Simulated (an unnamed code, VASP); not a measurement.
# One calculation of TaS2, two programs

```xyz
3
Lattice="3.3500 0.0000 0.0000 -1.6750 2.9012 0.0000 0.0000 0.0000 5.8600" Properties=species:S:1:pos:R:3 pbc="T T T"
Ta    0.0000    0.0000    0.0000
S     1.6750    0.9671    4.3950
S     0.0000    1.9341    1.4650
```

Alike in both runs: task single point; functional PBE; k mesh 9 × 9 × 5; occupations gaussian, width 0.028 eV; no spin polarisation.

|  | VASP | unnamed code |
| --- | --- | --- |
| version | VASP 6.6.1 | unnamed code |
| potentials or method | VASP PAW PBE potentials, release 64 (Ta_pv, S) | unnamed-code PAW |
| plane-wave cutoff (eV) | 520 | 420 |
| valence electrons in the cell | 23 | 25 |

```csv
,VASP,unnamed code,unnamed code less VASP
gap on the k mesh at the Fermi level (eV),none,none,-
pressure (GPa),9.1,9.1,0.00
largest component of the traceless stress (GPa),3.40,3.34,-0.069
rms of the force components (eV/Å),0.594,0.588,-0.0059
```

Atom by atom the forces differ by 0.006 eV/Å (rms over components). A gap of «none» marks a metal or a gap that the smearing closes. The functional is the same, so the differences come from potentials, cutoffs and numerics. The two sets of potentials don't hold the same shells in valence.

Caveats: this functional lacks dispersion, which binds the layers, so the pressure and a relaxed spacing across them are unreliable; forces of over 1 eV/Å show positions far from the minimum, so gaps and moduli don't describe the material at rest. The runs have no spin-orbit coupling, so splittings on Ta are missing.

How long it took:

- unnamed code: 2.9 s of wall time on 2 threads of an Intel Xeon at 2.5 GHz (Skylake/Cascade Lake), started by `dft run input.yaml --threads 2 --pin off --max-ram 5632MiB --backend cpu --events-out ev --progress --plain --runs-dir out`.

Each time is that of a single run on a host shared with other jobs, which can slow it. A run may also have computed things that aren't shown. The unnamed code was a development build.
